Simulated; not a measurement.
**Zr2CN: equation of state with LDA**

Zr2CN:

```
CELL_PARAMETERS angstrom
1.64498 0.94973 5.37262
-1.64498 0.94973 5.37262
0.00000 -1.89946 5.37262
ATOMIC_POSITIONS crystal
Zr 0.25093 0.25093 0.25093
Zr 0.74907 0.74907 0.74907
N 0.50000 0.50000 0.50000
C 0.00000 0.00000 0.00000
```

The cell comes from a database or a generator and needn't be the stable form of this composition.

```
Program             : unnamed code
Task                : equation of state
Functional          : LDA
Potentials or basis : built-in PAW
Cutoff              : 420 eV
Density cutoff      : 1680 eV
k mesh              : 9 × 9 × 9
Occupations         : fermi-dirac, width 0.05 eV
Spin                : no spin polarisation
```

| Quantity | Value |
| --- | --- |
| Equilibrium volume | 12.07 Å³/atom |
| Bulk modulus at fixed shape and positions | 266 GPa |
| Pressure derivative of the bulk modulus | 4.2 |

Energy against volume, from the lowest point:
| volume (Å³/atom) | energy (meV/atom) |
| --- | --- |
| 11.835 | 3.82 |
| 12.087 | 0.00 |
| 12.339 | 4.88 |
| 12.590 | 17.48 |
| 12.842 | 37.09 |
| 13.094 | 62.96 |
| 13.346 | 94.43 |

All runs of the series together: 26 s on 2 threads of Arm Neoverse V1, with other jobs on the host.

Caveat: the cell was scaled at fixed shape and fractional positions, which overstates the stiffness of a crystal with free parameters, most of all of layers and chains.
